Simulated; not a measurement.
Strain response of AlNi

Computed with an electronic-structure code, DFT r2SCAN, scalar-relativistic, plane waves, PAW. (500 eV cutoff, 18×18×18 k-mesh, Gaussian smearing of 0.10 eV, no spin polarisation)

The relaxed crystal:

```
Al Ni
1.0
     2.85993    0.00000    0.00000
     0.00000    2.85993    0.00000
     0.00000    0.00000    2.87002
Al Ni
1 1
Direct
  0.00000 0.00000 0.00000
  0.50000 0.50000 0.50000
```

Deformation: c alone is stretched, the rest of the cell is held and the atoms relax, all within the symmetry that the strain leaves. Energies are extrapolated to zero smearing. On this cell's mesh the reference holds a stress of up to 0.17 GPa.

| strain (%) | ΔE (meV/atom) | a (Å) | b (Å) | c (Å) |
| --- | --- | --- | --- | --- |
| -3.0 | 7.7 | 2.860 | 2.860 | 2.784 |
| -2.0 | 3.2 | 2.860 | 2.860 | 2.813 |
| -1.0 | 0.7 | 2.860 | 2.860 | 2.841 |
| +0.0 | 0.0 | 2.860 | 2.860 | 2.870 |
| +1.0 | 0.9 | 2.860 | 2.860 | 2.899 |
| +2.0 | 3.3 | 2.860 | 2.860 | 2.927 |
| +3.0 | 7.1 | 2.860 | 2.860 | 2.956 |

(1) What stiffness (1/V) d²E/dε² at zero strain does a cubic fit over all points give?

Answers

(1) A cubic fit gives (1/V) d²E/dε² = 225 GPa at zero strain (the elastic constant along c at held a and b).

Cost: 7 runs of about 1.6 core-minutes in all, on Intel Xeon 6975P-C (Granite Rapids) (shared hosts).